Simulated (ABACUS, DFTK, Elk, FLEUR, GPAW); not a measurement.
**Equation of state of SiC under PBEsol**

It takes space group F-43m (No. 216, cubic). The conventional cell has a = 4.358 Å, b = 4.358 Å, c = 4.358 Å, α = 90.00°, β = 90.00°, γ = 90.00°. Si (site symmetry -43m) is surrounded by 4 C at 1.89 Å. C (site symmetry -43m) has 4 Si at 1.89 Å as nearest neighbours.

The cell was scaled at fixed shape and fractions and run with Elk, all-electron APW+lo, large basis; PBEsol, k mesh 10 × 10 × 10 on the cell of 2 atoms, fermi-dirac occupations of 0.05 eV, no spin polarisation, no spin-orbit coupling. Energies are those that the program minimises, any entropy of the smearing included.

```csv
V (Å³/atom),energy over the lowest row (meV/atom)
9.7252,28.48
9.9321,12.25
10.1391,2.97
10.3460,0.00
10.5529,?
10.7598,10.68
10.9667,23.31
```

Q: Fit the third-order Birch-Murnaghan form, give V0, B0 and B′, and predict the energy left open.

A: With y = (V0/V)^(2/3), E = E0 + (9 V0 B0/16) [(y - 1)³ B′ + (y - 1)² (6 - 4y)]. Least squares through the rows shown give V0 = 10.3466 Å³/atom, E0 = 0.00 meV, B0 = 221.1 GPa (1 eV/Å³ = 160.218 GPa) and B′ = 3.89, with a largest miss of 0.01 meV. At V = 10.5529 the form with these constants gives 2.75 meV; the run gave 2.74 meV an atom. Other set-ups at this level, from all their volumes (Å³/atom, GPa): ABACUS, PseudoDojo NC SR 0.4.1 PBEsol standard, plane waves: V0 10.343, B0 220.5; DFTK, PseudoDojo SR PBEsol 0.4.1 standard (PBEsol): V0 10.343, B0 220.5; FLEUR, all-electron, FLAPW: V0 10.335, B0 221.1; GPAW, PAW data sets generated for this functional: V0 10.403, B0 221.1. Measured volume: 10.36 Å³/atom at 298 K (pmc:9505936, doi:10.3390/ma15186229), so the fit lies -0.1 % from it. Measured modulus: 228 GPa at 300 K (arxiv:1808.08201), so the fit lies -3.0 % from it. The runs are for a static lattice.

Wall-clock times with 2 atoms in the input, where recorded: PBEsol equation of state in GPAW, 58 s on one thread. The times give a sense of scale. The hosts were shared with other jobs.
